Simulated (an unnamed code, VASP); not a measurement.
Ta2C in VASP and in the unnamed code

```
Ta C
1.0
     3.12278    0.00000    0.00000
    -1.56139    2.70441    0.00000
     0.00000    0.00000    4.96093
Ta C
2 1
Direct
  0.33333 0.66667 0.25267
  0.66667 0.33333 0.74733
  0.00000 0.00000 0.00000
```

Alike in both runs: functional PBE; k mesh 15 × 15 × 8; occupations fermi-dirac, width 0.15 eV; no spin polarisation.

The unnamed code relaxed the structure, and its values are those at the end. VASP's run is a single point on that final structure, the one shown.

|  | VASP | unnamed code |
| --- | --- | --- |
| version | VASP 6.6.1 | unnamed code |
| potentials or method | VASP PAW PBE potentials, release 64 (Ta_pv, C) | scalar-relativistic, plane waves, PAW |
| plane-wave cutoff (eV) | 520 | 420 |
| valence electrons in the cell | 26 | 30 |

```tsv
	VASP	unnamed code	unnamed code less VASP
gap on the k mesh at the Fermi level (eV)	none	none	-
pressure (GPa)	0.4	0.0	-0.37
rms of the force components (eV/Å)	0.017	0.000	-0.0168
```

A gap of «none» marks a metal or a gap that the smearing closes. The functional is the same, so the differences come from potentials, cutoffs and numerics. The two sets of potentials don't hold the same shells in valence.

The runs have no spin-orbit coupling, so splittings on Ta are missing.
